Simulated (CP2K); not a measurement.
# GaCuSe2 (I-42d) in CP2K: settings compared, part 2 of 3

CP2K 2026.2.

### Step 3. Band structure, LDA

Input file gacuse2_bands.inp:

```
&GLOBAL
  PROJECT gacuse2_bands
  RUN_TYPE ENERGY_FORCE
  PRINT_LEVEL LOW
&END GLOBAL
&FORCE_EVAL
  METHOD QS
  STRESS_TENSOR ANALYTICAL
  &DFT
    BASIS_SET_FILE_NAME BASIS_MOLOPT_UZH
    POTENTIAL_FILE_NAME GTH_POTENTIALS
    &MGRID
      CUTOFF 450
      REL_CUTOFF 60
      NGRIDS 4
    &END MGRID
    &QS
      METHOD GPW
      EPS_DEFAULT 1.0E-9
    &END QS
    &KPOINTS
      SCHEME MONKHORST-PACK 7 7 7
      GAMMA_CENTERED T
      SYMMETRY T
      SYMMETRY_BACKEND SPGLIB
    &END KPOINTS
    &SCF
      SCF_GUESS ATOMIC
      EPS_SCF 1.0E-6
      MAX_SCF 100
      ADDED_MOS 28
      CHOLESKY OFF
      EPS_EIGVAL 1.0E-7
      &DIAGONALIZATION ON
        ALGORITHM STANDARD
      &END DIAGONALIZATION
      &MIXING ON
        METHOD BROYDEN_MIXING
        ALPHA 0.4
        BETA 1.5
        NBUFFER 8
      &END MIXING
      &SMEAR ON
        METHOD FERMI_DIRAC
        ELECTRONIC_TEMPERATURE [K] 300.557
      &END SMEAR
    &END SCF
    &XC
      &XC_FUNCTIONAL
        &LDA_X
        &END LDA_X
        &LDA_C_PW
        &END LDA_C_PW
      &END XC_FUNCTIONAL
    &END XC
    &PRINT
      &KPOINTS ON
      &END KPOINTS
      &MULLIKEN ON
      &END MULLIKEN
      &MO ON
        ENERGIES T
        OCCUPATION_NUMBERS T
        &EACH
          QS_SCF 0
        &END EACH
        ADD_LAST NUMERIC
      &END MO
      &BAND_STRUCTURE
        FILE_NAME bands.bs
        ADDED_MOS 2
        &KPOINT_SET
          UNITS B_VECTOR
          NPOINTS 10
          SPECIAL_POINT GAMMA 0.00000000 0.00000000 0.00000000
          SPECIAL_POINT X 0.00000000 0.00000000 0.50000000
          SPECIAL_POINT Y -0.12985765 0.12985765 0.50000000
          SPECIAL_POINT S -0.31492883 0.31492883 0.31492883
          SPECIAL_POINT GAMMA 0.00000000 0.00000000 0.00000000
          SPECIAL_POINT Z 0.50000000 0.50000000 -0.50000000
          SPECIAL_POINT S1 0.31492883 0.68507117 -0.31492883
          SPECIAL_POINT N 0.00000000 0.50000000 0.00000000
          SPECIAL_POINT P 0.25000000 0.25000000 0.25000000
          SPECIAL_POINT Y1 0.50000000 0.50000000 -0.12985765
          SPECIAL_POINT Z 0.50000000 0.50000000 -0.50000000
        &END KPOINT_SET
        &KPOINT_SET
          UNITS B_VECTOR
          NPOINTS 10
          SPECIAL_POINT X 0.00000000 0.00000000 0.50000000
          SPECIAL_POINT P 0.25000000 0.25000000 0.25000000
        &END KPOINT_SET
      &END BAND_STRUCTURE
    &END PRINT
  &END DFT
  &SUBSYS
    &CELL
      ABC 6.7956097155 6.7956097155 6.7956097155
      ALPHA_BETA_GAMMA 131.1582694056 131.1582694058 71.5617425366
      PERIODIC XYZ
    &END CELL
    &COORD
      Se  2.1942245362 4.0272248372 0.0024634483
      Se  5.5920293939 4.0272248372 1.9841884088
      Se  0.0420110831 -2.4155355043 3.9708402659
      Se  1.1166774638 0.8078431612 1.9891153054
      Ga  1.0746663807 3.2233786656 1.9866518571
      Ga  4.4724712384 3.2233786655 0.0000000000
      Cu  3.3978048578 0.0000000000 1.9866518571
      Cu  0.0000000000 0.0000000000 0.0000000000
    &END COORD
    &KIND Se
      BASIS_SET TZVP-MOLOPT-PBE-GTH-q6
      POTENTIAL GTH-PADE-q6
    &END KIND
    &KIND Ga
      BASIS_SET TZVP-MOLOPT-PBE-GTH-q13
      POTENTIAL GTH-PADE-q13
    &END KIND
    &KIND Cu
      BASIS_SET TZVP-MOLOPT-PBE-GTH-q11
      POTENTIAL GTH-PADE-q11
    &END KIND
    &PRINT
      &ATOMIC_COORDINATES ON
      &END ATOMIC_COORDINATES
      &CELL ON
      &END CELL
    &END PRINT
  &END SUBSYS
  &PRINT
    &FORCES ON
    &END FORCES
    &STRESS_TENSOR ON
    &END STRESS_TENSOR
  &END PRINT
&END FORCE_EVAL
```

Potentials or basis: GTH_POTENTIALS Se GTH-PADE-q6, Ga GTH-PADE-q13, Cu GTH-PADE-q11; TZVP-MOLOPT-PBE-GTH basis.

On the command line:

```
$ OMP_NUM_THREADS=1 mpirun -n 3 cp2k.psmp -i gacuse2_bands.inp -o gacuse2_bands.out
```

It took 84 s on 3 MPI ranks of Arm Neoverse V1, shared host.

It converged, with:

* Free energy: -7709.7844 eV
* Pressure: -2.4 GPa
* Largest force: 0.431 eV/Å
* Band gap on the k mesh: 0.07 eV, direct
* Band gap along the path: 0.07 eV, direct
* Mulliken charges: Se +0.56; Ga -0.79; Cu -0.34 e

Forces in eV/Å, atoms in the order of the input:
```
Se  -0.178  0.247 -0.305
Se  -0.178  0.247  0.305
Se   0.178 -0.247  0.305
Se   0.178 -0.247 -0.305
Ga   0.000  0.000  0.000
Ga   0.000  0.000  0.000
Cu   0.000  0.000  0.000
Cu   0.000  0.000  0.000
```

Stress tensor (GPa, compression positive):
```
-2.25  0.15  0.00
 0.15 -2.35  0.00
 0.00  0.00 -2.46
```

Levels at the corners of the path, in eV from the valence-band top:
| point | band 34 | band 35 | band 36 | band 37 | band 38 | band 39 |
| --- | --- | --- | --- | --- | --- | --- |
| Γ | -0.13 | -0.13 | 0.00 | 0.07 | 1.83 | 2.22 |
| X | -0.86 | -0.52 | -0.52 | 1.08 | 1.08 | 3.26 |
| Y | -0.90 | -0.74 | -0.74 | 1.37 | 1.37 | 3.79 |
| S | -1.27 | -0.78 | -0.59 | 1.92 | 2.35 | 2.43 |
| Γ | -0.13 | -0.13 | 0.00 | 0.07 | 1.83 | 2.22 |
| Z | -1.28 | -0.95 | -0.95 | 1.82 | 1.82 | 1.89 |
| S1 | -1.27 | -0.78 | -0.59 | 1.92 | 2.35 | 2.43 |
| N | -1.29 | -1.16 | -0.59 | 2.14 | 2.54 | 3.16 |
| P | -0.89 | -0.72 | -0.72 | 1.55 | 1.55 | 2.95 |
| Y1 | -0.90 | -0.74 | -0.74 | 1.37 | 1.37 | 3.79 |
| Z | -1.28 | -0.95 | -0.95 | 1.82 | 1.82 | 1.89 |
| X | -0.86 | -0.52 | -0.52 | 1.08 | 1.08 | 3.26 |
| P | -0.89 | -0.72 | -0.72 | 1.55 | 1.55 | 2.95 |

Caveat: Mulliken charges move with the basis; the basis of atomic orbitals isn't converged, which shifts pressures, moduli and gaps.

### Step 4. Band structure, r2SCAN

Edit gacuse2_bands.inp of step 3 so:

```diff
@@ -10,7 +10,7 @@
     BASIS_SET_FILE_NAME BASIS_MOLOPT_UZH
-    POTENTIAL_FILE_NAME GTH_POTENTIALS
+    POTENTIAL_FILE_NAME POTENTIAL_UZH
     &MGRID
-      CUTOFF 450
+      CUTOFF 675
       REL_CUTOFF 60
-      NGRIDS 4
+      NGRIDS 5
     &END MGRID
@@ -44,3 +44,3 @@
         METHOD FERMI_DIRAC
-        ELECTRONIC_TEMPERATURE [K] 300.557
+        ELECTRONIC_TEMPERATURE [K] 580.226
       &END SMEAR
@@ -49,6 +49,6 @@
       &XC_FUNCTIONAL
-        &LDA_X
-        &END LDA_X
-        &LDA_C_PW
-        &END LDA_C_PW
+        &MGGA_X_R2SCAN
+        &END MGGA_X_R2SCAN
+        &MGGA_C_R2SCAN
+        &END MGGA_C_R2SCAN
       &END XC_FUNCTIONAL
@@ -68,8 +68,13 @@
       &END MO
+      &LOWDIN ON
+      &END LOWDIN
+      &HIRSHFELD ON
+        SHAPE_FUNCTION DENSITY
+      &END HIRSHFELD
       &BAND_STRUCTURE
         FILE_NAME bands.bs
-        ADDED_MOS 2
+        ADDED_MOS 4
         &KPOINT_SET
           UNITS B_VECTOR
-          NPOINTS 10
+          NPOINTS 8
           SPECIAL_POINT GAMMA 0.00000000 0.00000000 0.00000000
@@ -88,3 +93,3 @@
           UNITS B_VECTOR
-          NPOINTS 10
+          NPOINTS 8
           SPECIAL_POINT X 0.00000000 0.00000000 0.50000000
@@ -112,12 +117,12 @@
     &KIND Se
-      BASIS_SET TZVP-MOLOPT-PBE-GTH-q6
-      POTENTIAL GTH-PADE-q6
+      BASIS_SET TZVP-MOLOPT-SCAN-GTH-q6
+      POTENTIAL GTH-SCAN-q6
     &END KIND
     &KIND Ga
-      BASIS_SET TZVP-MOLOPT-PBE-GTH-q13
-      POTENTIAL GTH-PADE-q13
+      BASIS_SET TZVP-MOLOPT-SCAN-GTH-q13
+      POTENTIAL GTH-SCAN-q13
     &END KIND
     &KIND Cu
-      BASIS_SET TZVP-MOLOPT-PBE-GTH-q11
-      POTENTIAL GTH-PADE-q11
+      BASIS_SET TZVP-MOLOPT-SCAN-GTH-q11
+      POTENTIAL GTH-SCAN-q11
     &END KIND
@@ -128,2 +133,4 @@
       &END CELL
+      &SYMMETRY ON
+      &END SYMMETRY
     &END PRINT
```

Potentials or basis: POTENTIAL_UZH Se GTH-SCAN-q6, Ga GTH-SCAN-q13, Cu GTH-SCAN-q11; TZVP-MOLOPT-SCAN-GTH basis.

On the command line:

```
$ OMP_NUM_THREADS=1 mpirun -n 3 cp2k.psmp -i gacuse2_bands.inp -o gacuse2_bands.out
```

It took 2.8 min on 3 MPI ranks of Arm Neoverse V1, shared host.

It converged, with:

```yaml
Free_energy: -7652.7816 eV
Pressure: -0.2 GPa
Largest_force: 0.333 eV/Å
Band_gap_on_the_k_mesh: 0.36 eV, direct
Band_gap_along_the_path: 0.36 eV, direct
Mulliken_charges: Se -0.02; Ga -0.03; Cu +0.07 e
Hirshfeld_charges: Se -0.08; Ga +0.22; Cu -0.06 e
```

Forces on the atoms (eV/Å):
```
Se  -0.138  0.191 -0.236
Se  -0.138  0.191  0.236
Se   0.138 -0.191  0.236
Se   0.138 -0.191 -0.236
Ga   0.000  0.000  0.000
Ga   0.000  0.000  0.000
Cu   0.000  0.000  0.000
Cu   0.000  0.000  0.000
```

Stress tensor (GPa, compression positive):
```
-0.03  0.22  0.00
 0.22 -0.17  0.00
 0.00  0.00 -0.33
```

Levels at the corners of the path, in eV from the valence-band top:
```
point  band 33  band 34  band 35  band 36  band 37  band 38  band 39  band 40
    Γ    -1.40    -0.13    -0.13     0.00     0.36     2.07     2.39     4.15
    X    -0.78    -0.78    -0.50    -0.50     1.28     1.28     3.52     3.52
    Y    -0.83    -0.83    -0.68    -0.68     1.56     1.56     4.03     4.03
    S    -1.33    -1.12    -0.72    -0.55     2.07     2.49     2.67     3.65
    Γ    -1.40    -0.13    -0.13     0.00     0.36     2.07     2.39     4.15
    Z    -1.15    -1.15    -0.88    -0.88     1.98     1.98     2.13     2.13
   S1    -1.33    -1.12    -0.72    -0.55     2.07     2.49     2.67     3.65
    N    -1.26    -1.14    -1.03    -0.54     2.26     2.68     3.39     4.32
    P    -0.83    -0.83    -0.65    -0.65     1.70     1.70     3.24     3.24
   Y1    -0.83    -0.83    -0.68    -0.68     1.56     1.56     4.03     4.03
    Z    -1.15    -1.15    -0.88    -0.88     1.98     1.98     2.13     2.13
    X    -0.78    -0.78    -0.50    -0.50     1.28     1.28     3.52     3.52
    P    -0.83    -0.83    -0.65    -0.65     1.70     1.70     3.24     3.24
```

Caveat: Mulliken charges move with the basis; the basis of atomic orbitals isn't converged, which shifts pressures, moduli and gaps.

### Step 5. Band structure, PBE

Edit gacuse2_bands.inp of step 4 so:

```diff
@@ -12,3 +12,3 @@
     &MGRID
-      CUTOFF 675
+      CUTOFF 450
       REL_CUTOFF 60
@@ -48,7 +48,3 @@
     &XC
-      &XC_FUNCTIONAL
-        &MGGA_X_R2SCAN
-        &END MGGA_X_R2SCAN
-        &MGGA_C_R2SCAN
-        &END MGGA_C_R2SCAN
+      &XC_FUNCTIONAL PBE
       &END XC_FUNCTIONAL
@@ -75,6 +71,6 @@
         FILE_NAME bands.bs
-        ADDED_MOS 4
+        ADDED_MOS 2
         &KPOINT_SET
           UNITS B_VECTOR
-          NPOINTS 8
+          NPOINTS 10
           SPECIAL_POINT GAMMA 0.00000000 0.00000000 0.00000000
@@ -93,3 +89,3 @@
           UNITS B_VECTOR
-          NPOINTS 8
+          NPOINTS 10
           SPECIAL_POINT X 0.00000000 0.00000000 0.50000000
@@ -107,9 +103,10 @@
     &COORD
-      Se  2.1942245362 4.0272248372 0.0024634483
-      Se  5.5920293939 4.0272248372 1.9841884088
-      Se  0.0420110831 -2.4155355043 3.9708402659
-      Se  1.1166774638 0.8078431612 1.9891153054
-      Ga  1.0746663807 3.2233786656 1.9866518571
-      Ga  4.4724712384 3.2233786655 0.0000000000
-      Cu  3.3978048578 0.0000000000 1.9866518571
+      SCALED
+      Se  0.1256200000 0.6250000000 0.0006200000
+      Se  0.8750000000 0.8743800000 0.4993800000
+      Se  0.6243800000 0.1250000000 0.9993800000
+      Se  0.3750000000 0.3756200000 0.5006200000
+      Ga  0.2500000000 0.7500000000 0.5000000000
+      Ga  0.5000000000 0.5000000000 0.0000000000
+      Cu  0.7500000000 0.2500000000 0.5000000000
       Cu  0.0000000000 0.0000000000 0.0000000000
@@ -117,12 +114,12 @@
     &KIND Se
-      BASIS_SET TZVP-MOLOPT-SCAN-GTH-q6
-      POTENTIAL GTH-SCAN-q6
+      BASIS_SET TZVP-MOLOPT-PBE-GTH-q6
+      POTENTIAL GTH-PBE-q6
     &END KIND
     &KIND Ga
-      BASIS_SET TZVP-MOLOPT-SCAN-GTH-q13
-      POTENTIAL GTH-SCAN-q13
+      BASIS_SET TZVP-MOLOPT-PBE-GTH-q13
+      POTENTIAL GTH-PBE-q13
     &END KIND
     &KIND Cu
-      BASIS_SET TZVP-MOLOPT-SCAN-GTH-q11
-      POTENTIAL GTH-SCAN-q11
+      BASIS_SET TZVP-MOLOPT-PBE-GTH-q11
+      POTENTIAL GTH-PBE-q11
     &END KIND
```

Potentials or basis: POTENTIAL_UZH Se GTH-PBE-q6, Ga GTH-PBE-q13, Cu GTH-PBE-q11; TZVP-MOLOPT-PBE-GTH basis.

On the command line:

```
$ OMP_NUM_THREADS=1 mpirun -n 3 cp2k.psmp -i gacuse2_bands.inp -o gacuse2_bands.out
```

gacuse2_bands.out:

```text

 CP2K| version string:                                       CP2K version 2026.2
 CP2K| Input file name                                         gacuse2_bands.inp

 GLOBAL| Force Environment number                                              1
 GLOBAL| Basis set file name                                    BASIS_MOLOPT_UZH
 GLOBAL| Potential file name                                       POTENTIAL_UZH
 GLOBAL| MM Potential file name                                     MM_POTENTIAL
 GLOBAL| Coordinate file name                                      __STD_INPUT__
 GLOBAL| Method name                                                        CP2K
 GLOBAL| Project name                                              gacuse2_bands
 GLOBAL| Run type                                                   ENERGY_FORCE
 GLOBAL| FFT library                                                       FFTW3
 GLOBAL| Diagonalization library                                       ScaLAPACK
 GLOBAL| Cholesky decomposition library                                ScaLAPACK
 GLOBAL| DGEMM library                                                      BLAS
 GLOBAL| Direct generalized diagonalization requested                          F
 GLOBAL| Matrix multiplication library                                 ScaLAPACK
 GLOBAL| Global print level                                                  LOW
 GLOBAL| Total number of message passing processes                             3
 GLOBAL| Number of threads for this process                                    1
 GLOBAL| CPU model name                                                  UNKNOWN

 CELL| Volume [angstrom^3]:                                           174.069032
[... 1223 lines left out ...]
 KPOINTS| Special point     6           Z     0.500000     0.500000    -0.500000
 KPOINTS| Special point     7          S1     0.314929     0.685071    -0.314929
 KPOINTS| Special point     8           N     0.000000     0.500000     0.000000
 KPOINTS| Special point     9           P     0.250000     0.250000     0.250000
 KPOINTS| Special point    10          Y1     0.500000     0.500000    -0.129858
 KPOINTS| Special point    11           Z     0.500000     0.500000    -0.500000
 KPOINTS| Number of k-points in set    2                                      11
 KPOINTS| In units of b-vector [2pi/Bohr]
 KPOINTS| Special point     1           X     0.000000     0.000000     0.500000
 KPOINTS| Special point     2           P     0.250000     0.250000     0.250000

 ENERGY| Total FORCE_EVAL ( QS ) energy [hartree]           -282.627028791867531

 FORCES| Atomic forces [hartree/bohr]
 FORCES|   Atom     x               y               z               |f|
 FORCES|      1 -3.54773977E-03  4.92214573E-03 -6.10955131E-03   8.61049321E-03
 FORCES|      2 -3.54589585E-03  4.92399757E-03  6.02441879E-03   8.55059947E-03
 FORCES|      3  3.54949930E-03 -4.92094949E-03  6.02485629E-03   8.55064807E-03
 FORCES|      4  3.54846941E-03 -4.92261612E-03 -6.10741569E-03   8.60954766E-03
 FORCES|      5 -1.65801652E-04 -1.20150029E-04 -5.52214587E-04   5.88954300E-04
 FORCES|      6 -1.41296404E-04 -1.01664035E-04 -5.28026815E-04   5.55978927E-04
 FORCES|      7 -3.35251998E-06  3.68421170E-06 -1.73308869E-06   5.27412575E-06
 FORCES|      8  2.98695187E-06 -3.89936243E-06 -3.98457701E-07   4.92805005E-06
 FORCES| Sum    -3.03130538E-04 -2.19451518E-04 -1.25006487E-03
 FORCES| Total atomic force                                       1.30487902E-03

 STRESS| Analytical stress tensor [bar]
 STRESS|                        x                   y                   z
 STRESS|      x        4.01965107809E+04   2.21335273830E+03  -1.25263980755E+03
 STRESS|      y        2.21335273830E+03   3.87217185252E+04  -9.02800096343E+02
 STRESS|      z       -1.25263980755E+03  -9.02800096343E+02   3.65894688528E+04
 STRESS| 1/3 Trace                                             3.85025660530E+04
 STRESS| Determinant                                           5.66829386707E+13

 STRESS| Eigenvectors and eigenvalues of the analytical stress tensor [bar]
 STRESS|                        1                   2                   3
 STRESS| Eigenvalues   3.61657208224E+04   3.71261587439E+04   4.22158185926E+04
 STRESS|      x           0.214779512500     -0.584732346453      0.782277344695
 STRESS|      y           0.154627444021      0.811226268433      0.563916922037
 STRESS|      z           0.964344396243      0.000156255280     -0.264650450629
```

bands.bs:

```text
# Set 1: 11 special points, 101 k-points, 66 bands
#  Special point 1          0.00000000     0.00000000     0.00000000  GAMMA
#  Special point 2          0.00000000     0.00000000     0.50000000  X
#  Special point 3         -0.12985765     0.12985765     0.50000000  Y
#  Special point 4         -0.31492883     0.31492883     0.31492883  S
#  Special point 5          0.00000000     0.00000000     0.00000000  GAMMA
#  Special point 6          0.50000000     0.50000000    -0.50000000  Z
#  Special point 7          0.31492883     0.68507117    -0.31492883  S1
#  Special point 8          0.00000000     0.50000000     0.00000000  N
#  Special point 9          0.25000000     0.25000000     0.25000000  P
#  Special point 10         0.50000000     0.50000000    -0.12985765  Y1
#  Special point 11         0.50000000     0.50000000    -0.50000000  Z
#  Point 1      Spin 1:     0.00000000     0.00000000     0.00000000       0.00990099
#   Band    Energy [eV]     Occupation
       1   -11.27812848     2.00000000
       2   -11.27770013     2.00000000
       3   -11.27444211     2.00000000
       4   -11.12070129     2.00000000
       5   -11.10858379     2.00000000
       6   -11.10851593     2.00000000
[... 1480 lines left out ...]
      59    16.45606224     0.00000000
      60    16.58843579     0.00000000
```

It took 91 s on 3 MPI ranks of Arm Neoverse V1, shared host.

What came out:

- Free energy: -7690.6726 eV
- Pressure: 3.9 GPa
- Band gap on the k mesh: 0.15 eV, direct
- Band gap along the path: 0.15 eV, direct
- Mulliken charges: Se +0.14; Ga -0.32; Cu +0.04 e
- Hirshfeld charges: Se -0.07; Ga +0.21; Cu -0.08 e

Levels at the corners of the path, in eV from the valence-band top:
| point | band 34 | band 35 | band 36 | band 37 | band 38 | band 39 |
| --- | --- | --- | --- | --- | --- | --- |
| Γ | -0.13 | -0.13 | 0.00 | 0.15 | 1.87 | 2.25 |
| X | -0.82 | -0.51 | -0.51 | 1.12 | 1.12 | 3.28 |
| Y | -0.86 | -0.70 | -0.70 | 1.40 | 1.40 | 3.80 |
| S | -1.19 | -0.74 | -0.56 | 1.94 | 2.35 | 2.46 |
| Γ | -0.13 | -0.13 | 0.00 | 0.15 | 1.87 | 2.25 |
| Z | -1.23 | -0.91 | -0.91 | 1.85 | 1.85 | 1.93 |
| S1 | -1.19 | -0.74 | -0.56 | 1.94 | 2.35 | 2.46 |
| N | -1.21 | -1.10 | -0.56 | 2.14 | 2.54 | 3.19 |
| P | -0.85 | -0.68 | -0.68 | 1.57 | 1.57 | 2.99 |
| Y1 | -0.86 | -0.70 | -0.70 | 1.40 | 1.40 | 3.80 |
| Z | -1.23 | -0.91 | -0.91 | 1.85 | 1.85 | 1.93 |
| X | -0.82 | -0.51 | -0.51 | 1.12 | 1.12 | 3.28 |
| P | -0.85 | -0.68 | -0.68 | 1.57 | 1.57 | 2.99 |

Caveat: the forces don't sum to zero, a sign of grid noise; Mulliken charges move with the basis; the basis of atomic orbitals isn't converged, which shifts pressures, moduli and gaps.

### Step 6. Overview

| level | potentials or basis | smearing | NGRIDS | points a segment of the path (NPOINTS) | bands added on the path | CUTOFF of the grids | gap on the mesh (eV) | pressure (GPa) | largest force (eV/Å) |
| --- | --- | --- | --- | --- | --- | --- | --- | --- | --- |
| PBEsol | POTENTIAL_UZH Se GTH-PBE-q6, Ga GTH-PBE-q13, Cu GTH-PBE-q11; TZVP-MOLOPT-PBE-GTH basis | fermi-dirac 0.1 eV | 5 | 6 | 4 | 450 Ry | none | 0.9 | 0.54 |
| LDA | GTH_POTENTIALS Se GTH-PADE-q6, Ga GTH-PADE-q13, Cu GTH-PADE-q11; TZVP-MOLOPT-PBE-GTH basis | fermi-dirac 0.0259 eV | 4 | 10 | 2 | 450 Ry | 0.07 | -2.4 | 0.43 |
| r2SCAN | POTENTIAL_UZH Se GTH-SCAN-q6, Ga GTH-SCAN-q13, Cu GTH-SCAN-q11; TZVP-MOLOPT-SCAN-GTH basis | fermi-dirac 0.05 eV | 5 | 8 | 4 | 675 Ry | 0.36 | -0.2 | 0.33 |
| PBE | POTENTIAL_UZH Se GTH-PBE-q6, Ga GTH-PBE-q13, Cu GTH-PBE-q11; TZVP-MOLOPT-PBE-GTH basis | fermi-dirac 0.05 eV | 5 | 10 | 2 | 450 Ry | 0.15 | 3.9 | - |

Alike in all rows: task band structure; no spin polarisation; cell as given; k mesh 7 × 7 × 7.

Caveats: the basis of atomic orbitals isn't converged, which shifts pressures, moduli and gaps; the potentials were made for another functional, which shifts forces and pressure (some runs); the run has no spin polarisation (some runs); the forces don't sum to zero, a sign of grid noise (some runs).

Absolute energies hang on the potentials; compare differences alone.

[end of part 2 of 3]
